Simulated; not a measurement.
Runs of the program on Te2W. Symmetry: Pmn2_1, No. 31, orthorhombic system. The conventional cell has a = 3.496 Å, b = 6.282 Å, c = 14.070 Å, α = 90.00°, β = 90.00°, γ = 90.00°. W (site symmetry m) has 6 Te at 2.71 to 2.82 Å and 2 W at 2.86 Å as nearest neighbours. W (site symmetry m) is surrounded by 6 Te at 2.71 to 2.82 Å and 2 W at 2.86 Å. Around Te (site symmetry m) lie 3 W at 2.71 to 2.72 Å. Around Te (site symmetry m) lie 3 W at 2.81 Å. Around Te (site symmetry m) lie 3 W at 2.71 Å. Te (site symmetry m) has 3 W at 2.82 Å as nearest neighbours.

| task | level | cell | cutoff (eV) | smearing | points for each segment of the path | gap on the mesh (eV) | pressure (GPa) | largest force (eV/Å) |
| --- | --- | --- | --- | --- | --- | --- | --- | --- |
| relaxation of cell and atoms | PBE | relaxed | 420 | fermi-dirac 0.05 eV | - | - | 0.0 | 0.01 |
| single point | PBE | as given | 420 | gaussian 0.011 eV | - | none | 2.5 | 0.22 |
| single point | PBE | as given | 420 | gaussian 0.014 eV | - | none | 2.5 | 0.22 |
| single point | PBE | as given | 420 | gaussian 0.013 eV | - | none | 2.5 | 0.22 |
| band structure | r2SCAN | as given | 500 | fermi-dirac 0.05 eV | 10 | - | (a) | 0.25 |
| band structure | PBE | as given | 420 | fermi-dirac 0.05 eV | 10 | none | 2.5 | 0.22 |

Alike in all rows: potentials or basis built-in PAW; no spin polarisation; k mesh 8 × 5 × 2.

Q: Estimate the missing entries.

A: (a) 1.5.

Caveats: this functional lacks dispersion, which binds the layers, so the pressure and a relaxed spacing across them are unreliable (some runs); spin-orbit coupling is left out, which moves the levels of the heavy elements (some runs); the plane-wave basis is chosen anew once the cell has moved, so the energies of steps on either side of that aren't comparable (some runs); the PAW data sets come from PBE, with cores solved anew for the run's functional, which leaves a small shift of forces and pressure (some runs).

A k mesh can miss the band edges, and the runs leave out spin-orbit coupling on Te, W.

A gap of «none» marks a metal or a gap under the smearing width.

Wall times with 12 atoms in the input: PBE single point (3 runs), 26 to 44 s each; PBE band structure, 2.3 min; r2SCAN band structure, 6.5 min; PBE cell relaxation, 9.2 min. They ran on 4 threads of Arm Neoverse V1. Launch command: `dft run input.yaml --threads 4 --pin off --max-ram 11264MiB --backend cpu --events-out ev --progress --plain --runs-dir out`. This isn't a like-for-like benchmark. The hosts were shared, so the times are rough. The program was a development build.
